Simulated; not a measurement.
A plane-wave DFT run (scalar-relativistic PAW potentials unless the input names others): input and command.

```yaml
crystal:
  lattice:
    - [7.000576, 0.0152064, 0.0120384]
    - [0.0152064, 6.9367232, 0.0026752]
    - [0.007011, 0.001558, 4.119926]
  atoms:
    - { symbol: K, position: [0.0051775568, 0.5217741477, 0.4956829268] }
    - { symbol: K, position: [0.5209105114, -0.0008267045, 0.4947243902] }
    - { symbol: Pd, position: [-0.0083778409, 0.0110482955, 0.0489609756] }
    - { symbol: Cl, position: [0.2294460227, 0.2202215909, -0.0409] }
    - { symbol: Cl, position: [0.7633778409, 0.2298465909, 0.0052609756] }
    - { symbol: Cl, position: [0.7686789773, 0.7681235795, -0.0033073171] }
    - { symbol: Cl, position: [0.2207869318, 0.7498139205, -0.0004243902] }
basis:
  ecutwfc: 420
kpoints:
  mp_grid: { grid: [0, 4, 8] }
hamiltonian:
  xc: pbesol
scf:
  occupations: { method: gaussian, width: 0.02 }
  max_iter: 50
output:
  forces: true
  eigenvalues: true
  stress: true
```

```bash
dft run input.yaml --threads 1 --pin off --max-ram 2560MiB --backend cpu --events-out ev --progress --plain --runs-dir out
```

Task: Will this input run?

Result: The program refuses it, because of a mesh with a zero (kpoints.mp_grid.grid: [4, 4, 8] → [0, 4, 8]). With the sound run's settings it is accepted.

Abridged log:
```
Error: invalid value for `kpoints.mp_grid.grid`: each dimension must be in 1..=255
```